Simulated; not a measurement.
# Cu2HgGeS4: reading a single point

```xyz
8
Lattice="0.0000 5.5021 0.0000 5.5021 0.0000 0.0000 2.7511 2.7511 -5.2854" Properties=species:S:1:pos:R:3 pbc="T T T"
S     4.2251    4.2251   -3.8890
S     1.4740    4.0281   -1.3964
S     6.7792    6.7792   -3.8890
S     4.0281    1.4740   -1.3964
Ge    2.7511    2.7511    0.0000
Hg    0.0000    0.0000    0.0000
Cu    2.7511    5.5021   -2.6427
Cu    5.5021    2.7511   -2.6427
```

The numbers come from plane-wave PAW DFT: r2SCAN, no spin polarisation, 500 eV, 5×5×5 Γ-centred k points, fermi-dirac occupations (width 0.1 eV). Nothing was relaxed.

(1) What is the formation energy?

(2) What do density and ELF say about some of the short contacts?

(3) How is the charge shared?

(4) Is there a gap, and of what kind?

(5) Is the cell too large or too small?

Origin: a database entry at a rescaled volume. Caveats: no spin-orbit coupling, which can shift this gap by tenths of an eV; the gap is not wide against the smearing.

## Answers

(1) -0.37 eV an atom against the elements' usual phases (free molecules for gases, crystals otherwise, with no correction for O₂ or N₂), so it is bound against them; other compounds may still compete. Relaxing would lower it.

(2) S–Ge at 2.28 Å: least valence density 0.64 e/Å³ and ELF 0.63 there. S–Cu at 2.31 Å: least valence density 0.48 e/Å³ and ELF 0.21 there. S–Hg at 2.51 Å: least valence density 0.49 e/Å³ and ELF 0.30 there. Both are smooth PAW fields, read partly inside the augmentation spheres.

(3) Bader charges in e: Cu +0.55, Hg +0.59, Ge +1.31, S -0.75. In the mean Ge gives up most and S takes most.

(4) The gap is 0.29 eV, direct at the points sampled.

(5) The pressure is -0.3 GPa (compression positive), so with the atoms held at these fractions the cell is close to zero pressure.

The run behind this (8 atoms in its input) needed 2.9 min (wall time) on one thread (processor not recorded). The program was a development build.
